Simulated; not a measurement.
# C: how the settings move a single-point run

Aim: see which settings change the result for C, by how much, and at what cost.

Program: an electronic-structure code. Level of theory: reference: DFT, r2SCAN, all-electron LAPW, scalar-relativistic. These are calculated values, not measurements.

### Step 1. The structure to begin with

It takes space group Fd-3m (No. 227, cubic). The conventional cell has a = 3.631 Å, b = 3.631 Å, c = 3.631 Å, α = 90.00°, β = 90.00°, γ = 90.00°. Around C (site symmetry -43m) lie 4 C at 1.57 Å.

As a file:

```
C
1.0
     0.00000    1.81529    1.81529
     1.81529    0.00000    1.81529
     1.81529    1.81529    0.00000
C
2
Direct
  0.00000 0.00000 0.00000
  0.25000 0.25000 0.25000
```

### Step 2. Baseline

Input file input.yaml:

```yaml
crystal:
  lattice:
    - [0.0, 1.8152906853, 1.8152906853]
    - [1.8152906853, 0.0, 1.8152906853]
    - [1.8152906853, 1.8152906853, 0.0]
  atoms:
    - { symbol: C, position: [0.0, 0.0, 0.0] }
    - { symbol: C, position: [0.25, 0.25, 0.25] }
kpoints:
  mp_grid: { grid: [14, 14, 14] }
scf:
  occupations: { method: fermi_dirac, width: 0.03 }
hamiltonian:
  xc: r2scan
  pseudopotentials: { kind: all_electron, lapw: { basis_error: 0.0005 } }
output:
  forces: true
  stress: true
  eigenvalues: true
```

Command:

```bash
$ dft run input.yaml --threads 1 --pin off --max-ram 2048MiB --backend cpu --events-out ev --progress --plain --runs-dir out
```

### Step 3. Variant: mp_grid.grid [7, 7, 7], mp_grid.shift [0.5, 0.5, 0.5]

Edit input.yaml of step 2 so:

```diff
@@ -9,3 +9,3 @@
 kpoints:
-  mp_grid: { grid: [14, 14, 14] }
+  mp_grid: { grid: [7, 7, 7], shift: [0.5, 0.5, 0.5] }
 scf:
```

Q: Predict the outcome of this session. Wanted: for each run, ending; energy change; pressure; gap; force.

As calculated:

| run | ending | energy change | pressure (GPa) | gap (eV) | force (eV/Å) | cycles | time |
| --- | --- | --- | --- | --- | --- | --- | --- |
| reference | converged | 0 | -23.9 | 4.22 | 0.00 | 5 | 5.9 s |
| 1: mp_grid.grid [7, 7, 7], mp_grid.shift [0.5, 0.5, 0.5] | converged | 0.0 meV/atom | -23.9 | 4.86 | 0.00 | 5 | 2.9 s |

Residual by cycle in the longest SCF loop of each run; runs are numbered as in the table. The quantity is the density residual dr2, in eV.

| cycle | reference | run 1 |
| --- | --- | --- |
| 1 | 1.23 | 1.23 |
| 2 | 0.213 | 0.213 |
| 3 | 7.0e-4 | 7.0e-4 |
| 4 | 2.9e-6 | 2.9e-6 |
| 5 | 9.4e-9 | 9.2e-9 |

**Reading.** Changing the k-point mesh moves the energy by 0.0 meV/atom, and the gap on the mesh goes from 4.22 to 4.86 eV. Sampling errors of the energy have no fixed sign. A gap read on a mesh depends on which points the mesh holds, and a coarse mesh shifts the density too. Cost: 2.9 s against 5.9 s. The structure is not at rest: the sound run finds -24 GPa, so these are no properties of the relaxed crystal. 

The gaps are Kohn-Sham values of a semilocal functional, not quasiparticle or optical gaps. Such gaps usually fall short of the measured ones.
